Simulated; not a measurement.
# LaSe under changes of volume

One of the cells (27.818 Å³/atom); the others are scaled copies at fixed shape and fractional positions:

```
La Se
1.0
     0.00000    3.03000    3.03000
     3.03000    0.00000    3.03000
     3.03000    3.03000    0.00000
La Se
1 1
Direct
  0.00000 0.00000 0.00000
  0.50000 0.50000 0.50000
```

```yaml
Program: an electronic-structure code
Functional: exchange-only PBE
Potentials_or_basis: built-in PAW
Cutoff: "420 eV (not typed: the program's choice for these potentials)"
k_mesh: 8 × 8 × 8
Occupations: fermi-dirac, width 0.05 eV
Spin: no spin polarisation
```

```csv
volume (Å³/atom),energy over the lowest point (meV/atom),pressure (GPa)
26.149,?,?
26.705,198.91,16.5
27.262,145.71,14.2
27.818,99.88,12.2
28.374,60.71,10.4
28.931,27.61,8.7
29.487,0.00,7.2
```

Question: What does the run at 26.149 Å³/atom give?

Answer: Energy over the lowest point 260.23 meV/atom; pressure 18.9 GPa.

Worked out: A Birch-Murnaghan fit of order 3 (a polynomial in V^(-2/3)) to the other rows has no minimum within the range. It gives 260.11 meV/atom at 26.149 Å³/atom, against the run's 260.23, and -dE/dV = 18.9 GPa, against 18.9.

Energies are extrapolated to zero smearing.

Caveats: the PAW data sets come from PBE, with cores solved anew for the run's functional, which leaves a small shift of forces and pressure.

Cost: 7 timed runs behind this (inputs of 2 atoms) needed 1 to 1.5 s of wall time each (median 1.1 s), on 2 threads of Arm Neoverse V1. Launch command: `dft run input.yaml --threads 2 --pin off --max-ram 5120MiB --backend cpu --events-out ev --progress --plain --runs-dir out`. The hosts were shared, so the times are rough. The program was a development build.
